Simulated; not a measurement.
Crystal: Te2W.

```
CELL_PARAMETERS angstrom
3.49600 0.00000 0.00000
0.00000 6.28200 0.00000
0.00000 0.00000 14.07000
ATOMIC_POSITIONS crystal
W 0.00000 0.90050 0.50000
W 0.50000 0.09950 0.00000
W 0.50000 0.54140 0.51490
W 0.00000 0.45860 0.01490
Te 0.50000 0.80020 0.36000
Te 0.00000 0.19980 0.86000
Te 0.00000 0.85170 0.11070
Te 0.50000 0.14830 0.61070
Te 0.50000 0.35590 0.15510
Te 0.00000 0.64410 0.65510
Te 0.00000 0.29410 0.40350
Te 0.50000 0.70590 0.90350
```

- Program: an electronic-structure code
- Task: relaxation of cell and atoms
- Functional: BLYP
- Dispersion: D3(BJ)
- Potentials or basis: built-in PAW
- Cutoff: 420 eV (not typed: the program's choice for these potentials)
- k mesh: 8 × 5 × 2
- Occupations: fermi-dirac, width 0.05 eV
- Spin: no spin polarisation

At the start: volume 25.75 Å³/atom.

Task: Where does the relaxation end?

Result: It ends after 7 steps and the volume is 24.70 Å³/atom (-4.1 %); space group Pmn2_1 (No. 31, to 0.05 Å).

The path:
| step | energy change (eV) | largest force (eV/Å) | volume (Å³) |
| --- | --- | --- | --- |
| 1 | 0.0000 | 0.6064 | 309.00 |
| 2 | -0.1784 | 0.0610 | 302.45 |
| 3 | -0.2152 | 0.3566 | 295.84 |
| 4 | -0.2289 | 0.0700 | 296.47 |
| 5 | -0.2303 | 0.0348 | 296.04 |
| 6 | -0.2307 | 0.0054 | 296.38 |
| 7 | -0.2282 | 0.0054 | 296.38 |

Final structure:
```
CELL_PARAMETERS angstrom
3.53989 0.00000 0.00000
0.00000 6.29015 0.00000
0.00000 0.00000 13.31073
ATOMIC_POSITIONS crystal
W 0.00000 0.89499 0.49946
W 0.50000 0.10501 0.99946
W 0.50000 0.53936 0.51539
W 0.00000 0.46064 0.01539
Te 0.50000 0.80048 0.35025
Te 0.00000 0.19952 0.85025
Te 0.00000 0.85809 0.11577
Te 0.50000 0.14191 0.61577
Te 0.50000 0.36137 0.16464
Te 0.00000 0.63863 0.66464
Te 0.00000 0.29191 0.39870
Te 0.50000 0.70809 0.89870
```

Caveat: the plane-wave basis is chosen anew once the cell has moved, so the energies of steps on either side of that aren't comparable; the PAW data sets come from PBE, with cores solved anew for the run's functional, which leaves a small shift of forces and pressure.

The BLYP+D3(BJ) cell relaxation behind this (12 atoms in its input) took 4.4 min of wall time on 4 threads of Intel Xeon at 2.5 GHz (Skylake/Cascade Lake), with a peak memory of 1.5 GiB. Command: `dft run input.yaml --threads 4 --pin off --max-ram 11264MiB --backend cpu --events-out ev --progress --plain --runs-dir out`. The host was shared, so the time is rough. The program was a development build.
